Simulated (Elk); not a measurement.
# InP (P6_3mc) in Elk: reference runs

Reference runs on InP: the cell as given.

All numbers are computed with Elk 11.2.3 (patched build); they aren't measurements. Logs are shortened: lines on timing, memory, paths and dates and some standing lists are left out, and cuts for length are marked.

## 1. The crystal as given

It takes space group P6_3mc (No. 186, hexagonal). Conventional cell: a = 4.168 Å, b = 4.168 Å, c = 6.840 Å, α = 90.00°, β = 90.00°, γ = 120.00°. In (site symmetry 3m) is surrounded by 4 P at 2.55 to 2.56 Å. P (site symmetry 3m) is surrounded by 4 In at 2.55 to 2.56 Å.

Measurements of this composition are mostly on another form, of space group No. 216.

## 2. Single point, PBE

File elk.in:

```
tasks
  0
  33
  43
  53

xctype
  20

rgkmax
  10.0

gmaxvr
  20.0

lmaxapw
  10

lmaxo
  10

nrmtscf
  1.5

nxlo
  2

lorbcnd
  .true.

nempty
  8

epspot
  1e-06

epsengy
  1e-05

maxscl
  120

stype
  3

swidth
  0.001837466

tforce
  .true.

plot3d
  0 0 0
  1 0 0
  0 1 0
  0 0 1
  21 21 35

tshift
  .false.

sppath
  './'

avec
  7.87658759187 0.00000000000 0.00000000000
  -3.93829379584 6.82132494961 0.00000000000
  0.00000000000 0.00000000000 12.92570792746

atoms
  2
  'In.in'
  2
  0.3333333333 0.6666666667 0.0001962500   0.000 0.000 0.000
  0.6666666667 0.3333333333 0.5001962500   0.000 0.000 0.000
  'P.in'
  2
  0.3333333333 0.6666666667 0.3748047500   0.000 0.000 0.000
  0.6666666667 0.3333333333 0.8748047500   0.000 0.000 0.000

ngridk
  7 7 4
```

File In.in:

```
 'In'                                       : spsymb
 'indium'                                   : spname
  -49.0000                                  : spzn
   209300.4102                              : spmass
  0.285714E-06    2.4500    54.7600    600    : rminsp, rmt, rmaxsp, nrmt
  16                                        : nstsp
   1   0   1   2.00000  T                   : nsp, lsp, ksp, occsp, spcore
   2   0   1   2.00000  T
   2   1   1   2.00000  T
   2   1   2   4.00000  T
   3   0   1   2.00000  T
   3   1   1   2.00000  T
   3   1   2   4.00000  T
   3   2   2   4.00000  T
   3   2   3   6.00000  T
   4   0   1   2.00000  T
   4   1   1   2.00000  F
   4   1   2   4.00000  F
   4   2   2   4.00000  F
   4   2   3   6.00000  F
   5   0   1   2.00000  F
   5   1   1   1.00000  F
   1                                        : apword
    0.1500   0  F                           : apwe0, apwdm, apwve
   0                                        : nlx
   5                                        : nlorb
   0   2                                    : lorbl, lorbord
    0.1500   0  F                           : lorbe0, lorbdm, lorbve
    0.1500   1  F
   1   2                                    : lorbl, lorbord
    0.1500   0  F                           : lorbe0, lorbdm, lorbve
    0.1500   1  F
   2   2                                    : lorbl, lorbord
    0.1500   0  F                           : lorbe0, lorbdm, lorbve
    0.1500   1  F
   1   2                                    : lorbl, lorbord
    0.1500   0  F                           : lorbe0, lorbdm, lorbve
   -2.7840   0  T
   2   2                                    : lorbl, lorbord
    0.1500   0  F                           : lorbe0, lorbdm, lorbve
   -0.6687   0  T
```

File P.in:

```
 'P'                                        : spsymb
 'phosphorus'                               : spname
  -15.0000                                  : spzn
   56461.71230                              : spmass
  0.516398E-06    2.0700    39.7177    400    : rminsp, rmt, rmaxsp, nrmt
   7                                        : nstsp
   1   0   1   2.00000  T                   : nsp, lsp, ksp, occsp, spcore
   2   0   1   2.00000  T
   2   1   1   2.00000  T
   2   1   2   4.00000  T
   3   0   1   2.00000  F
   3   1   1   1.00000  F
   3   1   2   2.00000  F
   1                                        : apword
    0.1500   0  F                           : apwe0, apwdm, apwve
   0                                        : nlx
  4    : nlorb
   0   2                                    : lorbl, lorbord
    0.1500   0  F                           : lorbe0, lorbdm, lorbve
    0.1500   1  F
   1   2                                    : lorbl, lorbord
    0.1500   0  F                           : lorbe0, lorbdm, lorbve
    0.1500   1  F
   0   2                                    : lorbl, lorbord
    0.1500   0  F                           : lorbe0, lorbdm, lorbve
   -0.5151   0  T
   2   2
    0.3000   0  F
    0.3000   1  F
```

Potentials or basis: APW+lo converged.

Launch:

```sh
> OMP_NUM_THREADS=4 elk
```

INFO.OUT:

```text
┌─────────────────────────┐
│ Elk code version 11.2.3 │
└─────────────────────────┘

All units are atomic (Hartree, Bohr, etc.)

┌─────────────────────────────────────────────────┐
│ Ground-state run starting from atomic densities │
└─────────────────────────────────────────────────┘

Lattice vectors :
   7.876587592       0.000000000       0.000000000
  -3.938293796       6.821324950       0.000000000
   0.000000000       0.000000000       12.92570793

Reciprocal lattice vectors :
  0.7977039846      0.4605546102      -0.000000000
   0.000000000      0.9211092205       0.000000000
   0.000000000      -0.000000000      0.4860998982

Unit cell volume      :    694.4823038
Brillouin zone volume :   0.3571728352

Muffin-tin inner radius fraction :   0.1000000000E-01

Nuclei treated as point charges

Species : 1 (In)
 parameters loaded from : In.in
 name : indium
 nuclear charge    :   -49.00000000
 electronic charge :    49.00000000
 atomic mass :    209300.4102
 muffin-tin radius :    2.450000000
 number of radial points in muffin-tin :    897
 inner part over the whole radius :   0.9830318682E-02
 number on inner part of muffin-tin    :    644
 approximate nuclear radius :   0.8768807633E-04
 number of mesh points to nuclear radius :    337
 atomic positions (lattice), magnetic fields (Cartesian) :
  1 :   0.33333333  0.66666667  0.00019625    0.00000000  0.00000000  0.00000000
  2 :   0.66666667  0.33333333  0.50019625    0.00000000  0.00000000  0.00000000

Species : 2 (P)
 parameters loaded from : P.in
 name : phosphorus
 nuclear charge    :   -15.00000000
 electronic charge :    15.00000000
 atomic mass :    56461.71230
 muffin-tin radius :    2.070000000
 number of radial points in muffin-tin :    597
 inner part over the whole radius :   0.9956917234E-02
 number on inner part of muffin-tin    :    421
 approximate nuclear radius :   0.6081821256E-04
 number of mesh points to nuclear radius :    199
 atomic positions (lattice), magnetic fields (Cartesian) :
  1 :   0.33333333  0.66666667  0.37480475    0.00000000  0.00000000  0.00000000
  2 :   0.66666667  0.33333333  0.87480475    0.00000000  0.00000000  0.00000000

Total number of atoms per unit cell :    4
Total muffin-tin volume :    197.5087299
 ratio of muffin-tin to unit cell volume :   0.2843970665

Spin treatment :
 spin-unpolarised

Number of Bravais lattice symmetries :   24
Number of crystal symmetries         :   12
Crystal has no inversion symmetry
Complex Hermitian eigensolver will be used

k-point grid :      7     7     4
k-point offset :    0.000000000       0.000000000       0.000000000
k-point set is reduced with full crystal symmetry group
Total number of k-points :       32

Muffin-tin radius times maximum |G+k| :    10.00000000
 using average radius
Maximum |G+k| for APW functions       :    4.424778761
Maximum (1/2)|G+k|²                   :    9.789333542
Maximum |G| for potential and density :    20.00000000
Constant for pseudocharge density :   12
 order of it for each species :   19  19
 order of it for pair densities of each species (exact exchange by exxq0 0: 23) :   19  16
Radial integration step length :    1

G-vector grid sizes :     54    54    84
Number of G-vectors :    93677

Maximum angular momentum used for
 APW functions            :   10
 outer part of muffin-tin :   10
 inner part of muffin-tin :    2

Total nuclear charge    :   -128.0000000
Total core charge       :    80.00000000
Total valence charge    :    48.00000000
Total excess charge     :    0.000000000
Total electronic charge :    128.0000000

Effective Wigner radius, rₛ :    1.090069533

Number of empty states         :     32
Total number of valence states :     57
Total number of core states    :     80

Conduction state local-orbitals added automatically
Third-order local-orbitals added for an l without core states : F
Total number of local-orbitals :    602

Exchange-correlation functional :     20     0     0
 Perdew-Burke-Ernzerhof, Phys. Rev. Lett. 77, 3865 (1996)
 gradient requirement :    1
 generalised gradient approximation (GGA)

Smearing type :    3
[... 16 lines left out ...]

Energies :
 Fermi                       :     0.67383980154283E-01
 sum of occupied eigenvalues :     -7477.0280929559
 electron kinetic            :      13046.410170864
 core electron kinetic       :      12610.824630731
 Coulomb                     :     -25131.655260955
 Coulomb potential           :     -20041.512125338
 nuclear-nuclear             :     -1183.7232015244
 electron-nuclear            :     -27874.356570214
 Madelung                    :     -15110.899198286
 xc potential                :     -481.92613848214
 exchange                    :     -360.05767345050
 correlation                 :     -6.4395117213349
 electron entropic           :    -0.20919201428650E-08
 total energy                :     -12451.742275265

Density of states at Fermi energy :   0.4342883524E-04
 (states/Hartree/unit cell)

Estimated indirect band gap :   0.4743364336E-01
 from k-point 1 to k-point 1
Estimated direct band gap   :   0.4743364336E-01
 at k-point 1

Charges :
 core                        :    80.00000000
 valence                     :    48.00000000
 interstitial                :    7.790840555
 muffin-tins (core leakage)
  species : 1 (In)
   atom 1                    :    46.90234600     (  0.3106677956E-03)
   atom 2                    :    46.90234600     (  0.3106677956E-03)
  species : 2 (P)
   atom 1                    :    13.20223372     (  0.6580459215E-03)
   atom 2                    :    13.20223372     (  0.6580459215E-03)
 total in muffin-tins        :    120.2091594
 total calculated charge     :    127.9980762
 total charge                :    128.0000000
 error                       :   0.1923832289E-02

┌─────────────────┐
│ Loop number : 2 │
└─────────────────┘

Energies :
 Fermi                       :     0.68571665252286E-01
 sum of occupied eigenvalues :     -7476.9811858919
 electron kinetic            :      13045.808795684
 core electron kinetic       :      12610.337657686
 Coulomb                     :     -25131.711167830
 Coulomb potential           :     -20041.419927339
 nuclear-nuclear             :     -1183.7232015244
 electron-nuclear            :     -27874.556325154
 Madelung                    :     -15111.001204161
 xc potential                :     -481.37005423695
 exchange                    :     -360.05924423932
 correlation                 :     -6.4396678470845
 electron entropic           :    -0.23171592249870E-08
 total energy                :     -12452.401284235

Density of states at Fermi energy :   0.4848930760E-04
 (states/Hartree/unit cell)

Estimated indirect band gap :   0.4702519939E-01
 from k-point 1 to k-point 1
Estimated direct band gap   :   0.4702519939E-01
 at k-point 1

Charges :
 core                        :    80.00000000
 valence                     :    48.00000000
 interstitial                :    7.793736304
 muffin-tins (core leakage)
  species : 1 (In)
   atom 1                    :    46.90600019     (  0.3104120696E-03)
   atom 2                    :    46.90600019     (  0.3104120696E-03)
  species : 2 (P)
   atom 1                    :    13.19713166     (  0.6585334232E-03)
   atom 2                    :    13.19713166     (  0.6585334232E-03)
 total in muffin-tins        :    120.2062637
 total calculated charge     :    127.9980757
 total charge                :    128.0000000
 error                       :   0.1924331077E-02

RMS change in Kohn-Sham potential (target) :   0.2662491249     (  0.1000000000E-05)
Absolute change in total energy (target)   :   0.6590089698     (  0.1000000000E-04)

[... 14 loops left out; their totals and residuals stand in TOTENERGY.OUT and RMSDVS.OUT ...]

┌──────────────────┐
│ Loop number : 17 │
└──────────────────┘

Energies :
 Fermi                       :     0.18490636366910
 sum of occupied eigenvalues :     -7466.1698802166
 electron kinetic            :      13048.330874289
 core electron kinetic       :      12609.814781515
 Coulomb                     :     -25132.575593279
 Coulomb potential           :     -20036.849809311
 nuclear-nuclear             :     -1183.7232015244
 electron-nuclear            :     -27880.300142115
 Madelung                    :     -15114.150688623
 xc potential                :     -477.65094519475
 exchange                    :     -360.06621684136
 correlation                 :     -6.4464416655297
 electron entropic           :    -0.64955506785653E-06
 total energy                :     -12450.757378146

Density of states at Fermi energy :   0.2466856503E-01
 (states/Hartree/unit cell)

Estimated indirect band gap :   0.2401860614E-01
 from k-point 1 to k-point 1
Estimated direct band gap   :   0.2401860614E-01
 at k-point 1

Charges :
 core                        :    80.00000000
 valence                     :    48.00000000
 interstitial                :    7.922709212
 muffin-tins (core leakage)
  species : 1 (In)
   atom 1                    :    47.07655567     (  0.3004013476E-03)
   atom 2                    :    47.07655567     (  0.3004013476E-03)
  species : 2 (P)
   atom 1                    :    12.96208973     (  0.6661195494E-03)
   atom 2                    :    12.96208973     (  0.6661195494E-03)
 total in muffin-tins        :    120.0772908
 total calculated charge     :    127.9980776
 total charge                :    128.0000000
 error                       :   0.1922427901E-02

RMS change in Kohn-Sham potential (target) :   0.2926898568E-08 (  0.1000000000E-05)
Absolute change in total energy (target)   :   0.3425266186E-05 (  0.1000000000E-04)

Convergence targets achieved

┌──────────────────┐
│ Loop number : 18 │
└──────────────────┘

Energies :
 Fermi                       :     0.18490636251533
 sum of occupied eigenvalues :     -7466.1698803419
 electron kinetic            :      13048.330874110
 core electron kinetic       :      12609.814781397
 Coulomb                     :     -25132.575593264
 Coulomb potential           :     -20036.849809324
 nuclear-nuclear             :     -1183.7232015244
 electron-nuclear            :     -27880.300142073
 Madelung                    :     -15114.150688602
 xc potential                :     -477.65094512751
 exchange                    :     -360.06621684025
 correlation                 :     -6.4464416656292
 electron entropic           :    -0.64955510937700E-06
 total energy                :     -12450.757378309

Density of states at Fermi energy :   0.2466856683E-01
 (states/Hartree/unit cell)

Estimated indirect band gap :   0.2401860587E-01
 from k-point 1 to k-point 1
Estimated direct band gap   :   0.2401860587E-01
 at k-point 1

Charges :
 core                        :    80.00000000
 valence                     :    48.00000000
 interstitial                :    7.922709214
 muffin-tins (core leakage)
  species : 1 (In)
   atom 1                    :    47.07655567     (  0.3004013481E-03)
   atom 2                    :    47.07655567     (  0.3004013481E-03)
  species : 2 (P)
   atom 1                    :    12.96208973     (  0.6661195506E-03)
   atom 2                    :    12.96208973     (  0.6661195506E-03)
 total in muffin-tins        :    120.0772908
 total calculated charge     :    127.9980776
 total charge                :    128.0000000
 error                       :   0.1922427904E-02

┌──────────────────────────────┐
│ Self-consistent loop stopped │
└──────────────────────────────┘

Warning : core states of species 1 leak from the muffin-tin :   0.3004013481E-03

Warning : core states of species 2 leak from the muffin-tin :   0.6661195506E-03

Wrote STATE.OUT

Warning : forces can be off the total's slope at a low rgkmax or by a GGA

Forces :
 species :    1 (In)
  atom :    1
   Hellmann-Feynman          :     0.00000000    0.00000000    0.02201157
   IBS                       :    -0.00000000   -0.00000000   -0.02199417
   total force               :    -0.00000000   -0.00000000    0.00001740
   total magnitude           :     0.00001740
  atom :    2
   Hellmann-Feynman          :     0.00000000   -0.00000000    0.02201157
   IBS                       :    -0.00000000    0.00000000   -0.02199417
   total force               :     0.00000000    0.00000000    0.00001740
   total magnitude           :     0.00001740
 species :    2 (P)
  atom :    1
   Hellmann-Feynman          :    -0.00000000    0.00000000   -0.00608406
   IBS                       :     0.00000000   -0.00000000    0.00606667
   total force               :     0.00000000   -0.00000000   -0.00001740
   total magnitude           :     0.00001740
  atom :    2
   Hellmann-Feynman          :     0.00000000   -0.00000000   -0.00608406
   IBS                       :    -0.00000000    0.00000000    0.00606667
   total force               :    -0.00000000    0.00000000   -0.00001740
   total magnitude           :     0.00001740
```

It took 20 min on 4 threads of Arm Neoverse N1, shared host; peak memory 0.93 GiB.

Results:

* Free energy: -338802.3681 eV
* Band gap on the k mesh: 0.65 eV, direct

Caveat: spin-orbit coupling is left out, which moves the levels of the heavy elements; some core charge leaks from the spheres.
